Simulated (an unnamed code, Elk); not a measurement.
## Se: levels with and without spin–orbit coupling

```xyz
3
Lattice="4.3662 0.0000 0.0000 -2.1831 3.7812 0.0000 0.0000 0.0000 4.9536" Properties=species:S:1:pos:R:3 pbc="T T T"
Se    0.9841    0.0000    1.6512
Se   -0.4921    0.8523    3.3024
Se    1.6910    2.9289    0.0000
```

Atom numbers follow the list: Se1, Se2, Se3.

Conventional cell: a = 4.366 Å, b = 4.366 Å, c = 4.954 Å, α = 90.00°, β = 90.00°, γ = 120.00°. Se (atom 1) has 2 Se at 2.37 Å as nearest neighbours.

The cell is COD entry 9012501, as deposited and not checked against the literature; nothing was relaxed.

All numbers are computed: DFT, PBE, all-electron APW+lo, Dirac cores, scalar-relativistic bands (Elk 11.2.3 with local patches); DFT, PBE, all-electron APW+lo, Dirac cores, scalar-relativistic bands with second-variational spin-orbit coupling (Elk 11.2.3 with local patches).

Numerical set-up: a Γ-centred 6×6×5 k mesh, Fermi–Dirac smearing of 0.0272 eV, R·Kmax = 8 on the mean sphere radius, lmax = 10, no spin polarisation; the unnamed code's LAPW agrees with Elk's plain run of this crystal within 0.15 eV in the gap (where the two part, Elk's levels and gaps are left out).

Levels between -6 and 4 eV, each run counted from its own valence-band top. Scalar levels are listed once for both spins; with the coupling every spinor state is counted. Levels near the edges of the range can cross them.

(1) At Γ (0.000, 0.000, 0.000) the scalar-relativistic levels are -3.85 (×2), -3.77, -2.06 (×2), -0.42, 1.87 (×2), 2.15. What are they with spin–orbit coupling?

(2) At M (0.500, 0.000, 0.000) the scalar-relativistic levels are -5.17, -4.73, -3.46, -2.91, -1.80, -1.02, 1.92, 2.31. What are they with spin–orbit coupling?

(3) At A (0.000, 0.000, 0.500) the scalar-relativistic levels are -4.89, -3.40 (×2), -1.56 (×2), -1.14, 1.20 (×2), 1.26. What are they with spin–orbit coupling?

(4) Without the coupling the gap is 1.01 eV, indirect from L (0.5, 0, 0.5) to H (0.333, 0.333, 0.5). And with it?

## Answers

(1) -3.93 (×2), -3.90 (×2), -3.72 (×2), -2.08 (×2), -2.06 (×2), -0.44 (×2), 1.79 (×2), 1.91 (×2), 2.17 (×2).

(2) -5.19 (×2), -4.75 (×2), -3.48 (×2), -2.93 (×2), -1.81 (×2), -1.03 (×2), 1.91 (×2), 2.30 (×2).

(3) -4.91 (×2), -3.43 (×2), -3.42 (×2), -1.61 (×2), -1.53 (×2), -1.15 (×2), 1.15 (×2), 1.17 (×2), 1.31 (×2).

(4) 1.00 eV, indirect from L (0.5, 0, 0.5) to H (0.333, 0.333, 0.5).

Wall-clock with 3 atoms in the input: unnamed code, 44 s, on one thread of Arm Neoverse N1 (where recorded). Time covers all that its run computed. Some hosts were shared, and the unnamed code was a development build.
